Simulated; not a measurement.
# AlAs: the cell at several levels of theory

How does the equilibrium cell of AlAs built on the database structure prototype depend on the functional? It is relaxed with PBE, r2SCAN, PBEsol and LDA.

The runs shown are made with an electronic-structure code. PAW datasets, plane waves, zero pressure. No spin polarisation and no zero-point or thermal motion.

**1. Starting point**

The symmetry is P6_3mc (No. 186, hexagonal); a = 4.002 Å, c = 6.578 Å in the conventional setting, 22.81 Å³ an atom. Al has 4 As at 2.45–2.46 Å; As has 4 Al at 2.45–2.46 Å.

Coordinates:

```cif
data_structure
_symmetry_space_group_name_H-M 'P 1'
_symmetry_Int_Tables_number 1
_cell_length_a 4.0024
_cell_length_b 4.0024
_cell_length_c 6.5778
_cell_angle_alpha 90.000
_cell_angle_beta 90.000
_cell_angle_gamma 120.000
_cell_volume 91.25
loop_
_atom_site_label
_atom_site_type_symbol
_atom_site_fract_x
_atom_site_fract_y
_atom_site_fract_z
_atom_site_occupancy
Al1 Al 0.33333 0.66667 0.00068 1
Al2 Al 0.66667 0.33333 0.50068 1
As1 As 0.33333 0.66667 0.37532 1
As2 As 0.66667 0.33333 0.87532 1
```

**2. PBE: cell and atoms**

Input file input.yaml:

```yaml
crystal:
  lattice:
    - [4.002394052, 0.0, 0.0]
    - [-2.001197026, 3.466174925, 0.0]
    - [0.0, 0.0, 6.577805]
  atoms:
    - { symbol: Al, position: [0.33333333, 0.66666667, 0.000683] }
    - { symbol: Al, position: [0.66666667, 0.33333333, 0.500683] }
    - { symbol: As, position: [0.33333333, 0.66666667, 0.375317] }
    - { symbol: As, position: [0.66666667, 0.33333333, 0.875317] }
kpoints:
  mp_grid: { grid: [6, 6, 4] }
hamiltonian:
  xc: pbe
scf:
  occupations: { method: fermi_dirac, width: 0.02 }
relax:
  f_tol: 0.005
  cell: {}
output:
  write_density: true
  write_potential: true
  elf: true
  volumetric_format: npy
```

The run is started by

```bash
$ dft run input.yaml --threads 2 --pin off --max-ram 2211MiB --backend cpu --events-out ev --progress --plain --runs-dir out
```

The program printed (excerpt; [...] marks lines left out):

```text
Warning: RAYON_NUM_THREADS=2 ignored (pool sized by the plan → 2); use --threads N
[...]
Pseudopotentials: kind: paw
Pseudopotential: Al, paw, valence charge 3, recommended cutoff 420 eV (normal), Al.paw
Pseudopotential: As, paw, valence charge 15, recommended cutoff 420 eV (normal), As.paw
Functional definition: PBE
[...]
Crystal: 4 atoms, lattice volume = 91.254 Å³
Basis set: ecut = 420 eV, 1785 PW (Γ), exchange–correlation on 54×54×90 points (8 copies of the dense FFT grid, shifted against one another)
Bands: 22, of which v1, the nominal top of the filled ones, is band 18 counted from 1 (17 counted from 0)
Symmetry: 12 space group operations
Space group: P63mc (ITA 186), of the structure as read, at distance tolerance 4.5e-5 Å
k-points: 21 of 144 (time reversal used)
[...]
SCF iter   1: F=—  HF=-10789.180805 eV  |F-HF|=—  |Δ(HF+E_count)|=         —  Δρ=1.23e-3  dr2=2.44e-3  ethr=1.77e-3  ⟨swp⟩=6.2  Hψ=2280  notcnv=0
[...]
relax step   1: F+E_penalty+E_count = -10789.17991485 eV  Δ(F+E_penalty+E_count) = +0.000e0 eV  max|allowed force component| = 8.472e-3 eV/Å  Δτ_max = 0.0000 Å  P = +2.113 GPa  Ω = 91.254 Å³  (6 SCF iters, dr2 threshold 1.00e-7 eV, accepted)
[...]
SCF converged after 5 iterations
Free energy (F): -10789.197479 eV
[...]
E sigma→0 (E₀):  -10789.197479 eV
Fermi energy:    6.932879 eV
[...]
--- Forces (eV/Å), atoms counted from 1 ---
  atom   1  Al     0.00000000     0.00000000     0.00044362
  atom   2  Al     0.00000000    -0.00000000     0.00044362
  atom   3  As    -0.00000000     0.00000000    -0.00044504
  atom   4  As     0.00000000    -0.00000000    -0.00044504
[...]
--- Stress (GPa, compression-positive) ---
        0.022803       0.000000       0.000000
       -0.000000       0.022803      -0.000000
        0.000000      -0.000000       0.007301
  P = ⅓ Tr σ = 0.0176 GPa (0.176 kbar)
--- Band table (eV; the first three rows and the last of 21) ---
[... band rows left out ...]
[...]
--- Relaxed structure (3 steps of the walk, 3 accepted, 1 SCFs on fresh bases) ---
  F+E_penalty+E_count = -10789.19747931 eV   max|allowed force component| = 4.443e-4 eV/Å   (the final SCF, on the basis selected at the relaxed cell)
  cell:  # Å, volume = 93.9617 Å³
    - [4.042849980327718, 0.0, 0.0]
    - [-2.021424990163859, 3.5012107866532216, 4.942567418819958e-35]
    - [9.379574136873238e-35, 0.0, 6.63811879933233]
  atoms:
    - { symbol: Al, position: [0.33333333333333326, 0.6666666666666665, 0.0006367580844316181] }
    - { symbol: Al, position: [0.6666666666666665, 0.33333333333333326, 0.5006367580844316] }
    - { symbol: As, position: [0.33333333333333326, 0.6666666666666665, 0.3753632419155684] }
    - { symbol: As, position: [0.6666666666666665, 0.33333333333333326, 0.8753632419155684] }
```

Run time: 13 s. Hardware: 2 threads of Arm Neoverse N1, shared host; peak memory 0.35 GiB.

The path of the relaxation:

```csv
step,energy change (meV/atom),largest force (eV/Å),pressure (GPa),volume (Å³/atom)
1,0.0,0.0085,2.11,22.813
2,-4.2,0.0053,0.20,23.426
3,-4.3,0.0005,0.01,23.490
4,-4.4,0.0004,0.02,23.490
```

Step 4 solves the same cell on a plane-wave basis chosen anew, so the energy can jump there without a move.

The table lists every geometry solved, with passes on a fresh basis, whose energies don't compare exactly with the rows above.

|  | before | after | change |
| --- | --- | --- | --- |
| a (Å) | 4.002 | 4.043 | +1.01 % |
| c (Å) | 6.578 | 6.638 | +0.92 % |
| volume (Å³/atom) | 22.813 | 23.490 | +2.97 % |
| shortest distance (Å) | 2.454 | 2.478 | +0.99 % |
| space group | P6_3mc | P6_3mc | same |

Density in a lattice plane of the grid's cell (edges 4.04 and 6.64 Å, at 0.333 of the third edge), which holds Al and As.

Ten even steps from ' ' (0.03 e/Å³) to '@' (24.25 e/Å³):
```
                ..::::      
                --@@%%::    
                ==@@%%::    
                ..::::      
                            
                            
                            
                            
                            
                            
                            
                            
                            
                            
                            
                            
                            
                            
                            
                            
```
Columns run along the first of these edges and rows up along the second, over one cell in 14 and 20 even steps from the bottom left corner. Atoms in the plane (fractional): Al at (0.67, 0.50), As at (0.67, 0.88).

ELF in the same plane.

Ten even steps from ' ' (0.03) to '@' (0.91):
```
%%**--==##%%%%##++--==**##%%
%%++--==**%%##**::....==##%%
##==::::++####++::....--**##
++::....--******++====******
--..    ..==**############**
::        --**%%@@@@@@@@##++
..        ::==##@@@@@@%%**--
::........::--==++++++++==--
====--====++==::        --==
##******######::  ::::  ==##
%%##**####%%%%++      ..##%%
%%##****##%%%%**::    ==##%%
##********##**++--::::==****
++++++++++++==--::....::--==
--==++++==--::..        ..::
::--====--..              ..
..::::::....                
::::::::::::::----------::::
==--::::==++******++++******
##++----**##%%##******####%%
```
Columns run along the first of these edges and rows up along the second, over one cell in 14 and 20 even steps from the bottom left corner. Atoms in the plane (fractional): Al at (0.67, 0.50), As at (0.67, 0.88).

Both are smooth fields of the valence electrons: close to the nuclei they are not physical.

The highest ELF values outside the cores: 0.93 on the Al–As line, 1.1 Å from Al.

**3. Relaxing with r2SCAN**

It starts from the cell of step 2.

Input file input.yaml:

```yaml
crystal:
  lattice:
    - [4.0428499803, 0.0, 0.0]
    - [-2.0214249902, 3.5012107867, 0.0]
    - [0.0, 0.0, 6.6381187993]
  atoms:
    - { symbol: Al, position: [0.3333333333, 0.6666666667, 0.0006367581] }
    - { symbol: Al, position: [0.6666666667, 0.3333333333, 0.5006367581] }
    - { symbol: As, position: [0.3333333333, 0.6666666667, 0.3753632419] }
    - { symbol: As, position: [0.6666666667, 0.3333333333, 0.8753632419] }
kpoints:
  mp_grid: { grid: [6, 6, 4] }
hamiltonian:
  xc: r2scan
scf:
  occupations: { method: fermi_dirac, width: 0.02 }
relax:
  f_tol: 0.005
  cell: {}
```

The run is started by

```bash
$ dft run input.yaml --threads 2 --pin off --max-ram 2211MiB --backend cpu --events-out ev --progress --plain --runs-dir out
```

The program printed:

```text
Warning: RAYON_NUM_THREADS=2 ignored (pool sized by the plan → 2); use --threads N
Engine: dft, aarch64-unknown-linux-gnu
Pseudopotentials: kind: paw
Pseudopotential: Al, paw, valence charge 3, recommended cutoff 500 eV (meta_gga), Al.paw
Pseudopotential: As, paw, valence charge 15, recommended cutoff 500 eV (meta_gga), As.paw
Functional definition: r2SCAN
  parameter k0 = 0.174
  parameter k1 = 0.065
  parameter a1 = 4.9479
  exchange = r2scan_x(k0 = k0, k1 = k1, a1 = a1)
  correlation = r2scan_c
Crystal: 4 atoms, lattice volume = 93.962 Å³
Basis set: ecut = 500 eV, 2383 PW (Γ), exchange–correlation on 120×120×200 points (64 copies of the dense FFT grid, shifted against one another)
Bands: 22, of which v1, the nominal top of the filled ones, is band 18 counted from 1 (17 counted from 0)
Symmetry: 12 space group operations
Space group: P63mc (ITA 186), of the structure as read, at distance tolerance 4.5e-5 Å
k-points: 21 of 144 (time reversal used)
Non-local potential: Al, projectors of the file, l = 0: 2, l = 1: 2, l = 2: 1
Non-local potential: As, projectors of the file, l = 0: 2, l = 1: 2, l = 2: 3, l = 3: 1
PAW form: soft (Blöchl's): semilocal exchange-correlation on the pseudo side does not see the compensation charge
PAW frozen core: Al, regenerated for the run's functional (the file was generated under x = pbe(κ = 0.804, μ = 0.2195149727645171), c = pbe(β = 0.06672455060314922))
PAW frozen core: As, regenerated for the run's functional (the file was generated under x = pbe(κ = 0.804, μ = 0.2195149727645171), c = pbe(β = 0.06672455060314922))
PAW one-centre angular grid: Al, 302 points (default); XC on 160 Gauss nodes
PAW one-centre angular grid: As, 590 points (default); XC on 160 Gauss nodes
Initial density: superposition of atomic densities (neutral atoms: chi_scale 0, normalization atom), corrected by the library's trained network
Initial wavefunctions: pseudopotential atomic-orbital guess
Functional: x = r2scan, c = r2scan; τ floored in thin density (d = 2e-4 eV/Å³)
SCF iter   1: F=—  HF=-10812.402034 eV  |F-HF|=—  |Δ(HF+E_count)|=         —  Δρ=3.44e-3  dr2=2.22e-2  dr2_τ=1.62e-2  ethr=1.77e-3  ⟨swp⟩=6.2  Hψ=2264  notcnv=0
preconditioner: auto → Resta (q_TF=auto, 2.325 Å⁻¹)  ε∞=4.0  [insulator: Δε(μ)=2.144 eV  Ē_g=8.879 eV  σ=0.020 eV  W_gap=1.00  n_scr=22 (ndim 8)  ℏωp=15.3 eV  f_vac=0.022  D(μ)=0.00/eV (n_scr^D=0)  ε∞_Penn≈4.0]
SCF iter   2: F=—  HF=-10812.441330 eV  |F-HF|=—  |Δ(HF+E_count)|=   3.93e-2  Δρ=2.19e-3  dr2=7.18e-3  dr2_τ=4.72e-5  ethr=6.16e-5  ⟨swp⟩=2.8  Hψ=1141  notcnv=0
SCF iter   3: F=—  HF=-10812.440081 eV  |F-HF|=—  |Δ(HF+E_count)|=   1.25e-3  Δρ=1.03e-3  dr2=1.43e-3  dr2_τ=1.49e-5  ethr=1.99e-5  ⟨swp⟩=2.9  Hψ=844  notcnv=0
SCF iter   4: F=—  HF=-10812.439907 eV  |F-HF|=—  |Δ(HF+E_count)|=   1.74e-4  Δρ=2.48e-4  dr2=4.51e-5  dr2_τ=1.07e-6  ethr=3.97e-6  ⟨swp⟩=2.0  Hψ=710  notcnv=0
SCF iter   5: F=—  HF=-10812.439923 eV  |F-HF|=—  |Δ(HF+E_count)|=   1.65e-5  Δρ=5.08e-5  dr2=3.29e-6  dr2_τ=1.81e-8  ethr=1.25e-7  ⟨swp⟩=2.3  Hψ=702  notcnv=0
SCF iter   6: F=-10812.439924 eV  HF=-10812.439924 eV  |F-HF|=4.36e-8  |Δ(HF+E_count)|=   7.25e-7  Δρ=6.48e-6  dr2=3.88e-8  dr2_τ=5.19e-10  ethr=2.78e-10  ⟨swp⟩=3.0  Hψ=1932  notcnv=0
SCF 1 converged in 6 iterations: F = -10812.439924 eV  dr2 = 3.88e-8
relax step   1: F+E_penalty+E_count = -10812.43992406 eV  Δ(F+E_penalty+E_count) = +0.000e0 eV  max|allowed force component| = 2.614e-3 eV/Å  Δτ_max = 0.0000 Å  P = -1.859 GPa  Ω = 93.962 Å³  (6 SCF iters, dr2 threshold 1.00e-7 eV, accepted)
Crystal: 4 atoms, lattice volume = 91.552 Å³
Basis set: ecut = 500 eV, 2311 PW (Γ), exchange–correlation on 120×120×200 points (64 copies of the dense FFT grid, shifted against one another)
Initial density: handed on by an earlier stage of this run
Initial wavefunctions: those handed on with the density
iter 1 solved again at ethr=4.28e-6 eV; its pass at ethr=3.10e-3 eV (dr2=1.54e-3 eV) is discarded
SCF iter   1: F=—  HF=-10812.450159 eV  |F-HF|=—  |Δ(HF+E_count)|=         —  Δρ=9.99e-4  dr2=1.53e-3  dr2_τ=1.02e-3  ethr=4.28e-6  ⟨swp⟩=1.7  Hψ=2627  notcnv=0
preconditioner: auto → Resta (q_TF=auto, 2.335 Å⁻¹)  ε∞=4.0  [insulator: Δε(μ)=2.131 eV  Ē_g=8.976 eV  σ=0.020 eV  W_gap=1.00  n_scr=22 (ndim 8)  ℏωp=15.5 eV  f_vac=0.015  D(μ)=0.00/eV (n_scr^D=0)  ε∞_Penn≈4.0]
SCF iter   2: F=—  HF=-10812.454352 eV  |F-HF|=—  |Δ(HF+E_count)|=   4.19e-3  Δρ=7.45e-4  dr2=8.08e-4  dr2_τ=3.95e-6  ethr=4.24e-6  ⟨swp⟩=2.0  Hψ=714  notcnv=0
SCF iter   3: F=—  HF=-10812.454356 eV  |F-HF|=—  |Δ(HF+E_count)|=   3.66e-6  Δρ=1.42e-4  dr2=1.68e-5  dr2_τ=6.37e-7  ethr=2.25e-6  ⟨swp⟩=3.0  Hψ=881  notcnv=0
SCF iter   4: F=—  HF=-10812.454335 eV  |F-HF|=—  |Δ(HF+E_count)|=   2.08e-5  Δρ=9.85e-5  dr2=9.47e-6  dr2_τ=6.93e-8  ethr=4.66e-8  ⟨swp⟩=2.0  Hψ=840  notcnv=0
SCF iter   5: F=—  HF=-10812.454337 eV  |F-HF|=—  |Δ(HF+E_count)|=   2.26e-6  Δρ=2.94e-5  dr2=1.71e-6  dr2_τ=1.79e-8  ethr=2.63e-8  ⟨swp⟩=2.0  Hψ=630  notcnv=0
SCF iter   6: F=-10812.454337 eV  HF=-10812.454337 eV  |F-HF|=1.38e-8  |Δ(HF+E_count)|=   2.91e-7  Δρ=7.65e-6  dr2=1.03e-7  dr2_τ=5.99e-10  ethr=1.11e-9  ⟨swp⟩=4.0  Hψ=1470  notcnv=0
SCF 2 converged in 6 iterations: F = -10812.454337 eV  dr2 = 1.03e-7
relax step   2: F+E_penalty+E_count = -10812.45433736 eV  Δ(F+E_penalty+E_count) = -1.441e-2 eV  max|allowed force component| = 3.926e-3 eV/Å  Δτ_max = 0.0012 Å  P = +0.006 GPa  Ω = 91.552 Å³  energy of the carried Pulay correction = +1.426e-4 eV  (6 SCF iters, dr2 threshold 4.00e-7 eV, accepted)
Initial wavefunctions: pseudopotential atomic-orbital guess (no wavefunctions were taken with the density)
iter 1 solved again at ethr=4.53e-8 eV; its pass at ethr=3.10e-3 eV (dr2=1.63e-5 eV) is discarded
SCF iter   1: F=—  HF=-10812.454184 eV  |F-HF|=—  |Δ(HF+E_count)|=         —  Δρ=1.25e-5  dr2=1.14e-7  dr2_τ=3.19e-8  ethr=4.53e-8  ⟨swp⟩=3.0  Hψ=3430  notcnv=0
preconditioner: auto → Resta (q_TF=auto, 2.335 Å⁻¹)  ε∞=4.0  [insulator: Δε(μ)=2.133 eV  Ē_g=8.968 eV  σ=0.020 eV  W_gap=1.00  n_scr=22 (ndim 8)  ℏωp=15.5 eV  f_vac=0.020  D(μ)=0.00/eV (n_scr^D=0)  ε∞_Penn≈4.0]
SCF iter   2: F=—  HF=-10812.454184 eV  |F-HF|=—  |Δ(HF+E_count)|=   5.27e-8  Δρ=7.55e-6  dr2=5.15e-8  dr2_τ=1.60e-9  ethr=3.17e-10  ⟨swp⟩=3.0  Hψ=895  notcnv=0
SCF iter   3: F=—  HF=-10812.454184 eV  |F-HF|=—  |Δ(HF+E_count)|=   4.15e-8  Δρ=1.52e-6  dr2=4.31e-9  dr2_τ=3.33e-11  ethr=1.43e-10  ⟨swp⟩=2.0  Hψ=630  notcnv=0
SCF iter   4: F=—  HF=-10812.454184 eV  |F-HF|=—  |Δ(HF+E_count)|=  1.11e-10  Δρ=7.89e-7  dr2=2.93e-10  dr2_τ=2.12e-11  ethr=1.20e-11  ⟨swp⟩=2.0  Hψ=840  notcnv=0
SCF iter   5: F=-10812.454184 eV  HF=-10812.454184 eV  |F-HF|=9.09e-12  |Δ(HF+E_count)|=  4.93e-10  Δρ=9.84e-8  dr2=1.39e-11  dr2_τ=6.86e-13  ethr=1.00e-12  ⟨swp⟩=3.0  Hψ=1746  notcnv=0
SCF 3 converged in 5 iterations: F = -10812.454184 eV  dr2 = 1.39e-11
relax step   3: F+E_penalty+E_count = -10812.45418408 eV  Δ(F+E_penalty+E_count) = +1.533e-4 eV  max|allowed force component| = 3.913e-3 eV/Å  Δτ_max = 0.0000 Å  P = +0.005 GPa  Ω = 91.552 Å³  stress off target by 1.08e-2 GPa  SCF on the basis re-selected at this cell (its energy is not comparable with the rows above)  (5 SCF iters)
basis re-selected at this cell: Δ(F+E_penalty+E_count) = +1.533e-4 eV, ΔP = -0.000 GPa vs the last step (what re-selecting the basis moved, of the pressure what is left beyond the Pulay correction that the steps carried, after the strain that the cell walked since its last selection, with what the two solves' SCF thresholds leave and, on support functions, any second-order correction that the steps lacked; it is no measure of the basis error at this ecutwfc). This SCF's stress stands 1.08e-2 GPa from its target on what of the cell is left free (relax.cell.stress_tol is 5.00e-2 GPa) and its largest allowed force component is 3.91e-3 eV/Å (relax.f_tol is 5.00e-3 eV/Å): within both
SCF converged after 5 iterations
Free energy (F): -10812.454184 eV
Harris-Foulkes:  -10812.454184 eV  (|F-HF|=9.09e-12)
Internal energy: -10812.454184 eV  (E = F + TS)
E sigma→0 (E₀):  -10812.454184 eV
Fermi energy:    7.223472 eV
--- Per-component energies (eV) ---
  E_band       = -557.233917
  E_kinetic    = 253.777179
  E_local      = -4249.832193  (includes V_loc(G=0)·N_el)
  E_nonlocal   = -1320.460206
  E_hartree    = 2273.901568
  E_xc         = -222.493471
  E_vxc        = -231.423347  (∫ρ·V_xc dr)
  E_paw        = -4642.493216  (= ΣΔE_a)
  E_vpaw       = 431.809600  (= ΣTr[D̂ρ^β])
  E_aug_tail   = -0.000014  (compensation charges beyond the density's cutoff)
  E_vtau       = 11.092113  (kinetic-family band-sum trace: ∫τ·v_τ [+ j·A + Jᵃ·Aᵃ] dr)
  E_ewald      = -2901.818799
  E_core_change = -3.035032  (= ΣΔE_core)
  E_smearing   = -0.000000  (= −TS)
  E_closure    = 0.000000  (closes the sum)
  Σ components = -10812.454184   (vs F -10812.454184, Δ=0.00e0)
--- Forces (eV/Å), atoms counted from 1 ---
  atom   1  Al    -0.00000000     0.00000000    -0.00392640
  atom   2  Al     0.00000000    -0.00000000    -0.00392640
  atom   3  As    -0.00000000     0.00000000     0.00390017
  atom   4  As     0.00000000    -0.00000000     0.00390017
  max |Σ_I F_I| component: 5.24e-5 eV/Å
--- Stress (GPa, compression-positive) ---
        0.010780       0.000000      -0.000000
        0.000000       0.010780       0.000000
       -0.000000       0.000000      -0.005357
  P = ⅓ Tr σ = 0.0054 GPa (0.054 kbar)
--- Relaxed structure (2 steps of the walk, 2 accepted, 1 SCFs on fresh bases) ---
  F+E_penalty+E_count = -10812.45418408 eV   max|allowed force component| = 3.913e-3 eV/Å   (the final SCF, on the basis selected at the relaxed cell)
  cell:  # Å, volume = 91.5521 Å³
    - [4.0063029459183594, 2.8606527250328477e-11, -1.2587615884171364e-18]
    - [-2.0031514729839537, 3.46956012640743, 6.293807942163519e-19]
    - [-2.066811532592167e-18, -3.7495050363845194e-34, 6.586429752614543]
  atoms:
    - { symbol: Al, position: [0.3333333333333333, 0.6666666666666666, 0.0008199295242349101] }
    - { symbol: Al, position: [0.6666666666666666, 0.3333333333333333, 0.5008199295242349] }
    - { symbol: As, position: [0.3333333333333333, 0.6666666666666666, 0.375180070475765] }
    - { symbol: As, position: [0.6666666666666666, 0.3333333333333333, 0.8751800704757651] }
```

Wall time 24 s (2 threads of Arm Neoverse N1, shared host); peak memory 0.51 GiB.

Step by step:

| step | energy change (meV/atom) | largest force (eV/Å) | pressure (GPa) | volume (Å³/atom) |
| --- | --- | --- | --- | --- |
| 1 | 0.0 | 0.0026 | -1.86 | 23.490 |
| 2 | -3.6 | 0.0039 | 0.01 | 22.888 |
| 3 | -3.6 | 0.0039 | 0.01 | 22.888 |

The table lists every geometry solved, with passes on a fresh basis, whose energies don't compare exactly with the rows above.

```
                       before   after   change
                a (Å)   4.043   4.006  -0.90 %
                c (Å)   6.638   6.586  -0.78 %
     volume (Å³/atom)  23.490  22.888  -2.56 %
shortest distance (Å)   2.478   2.457  -0.86 %
          space group  P6_3mc  P6_3mc     same
```

[end of part 1 of 2]
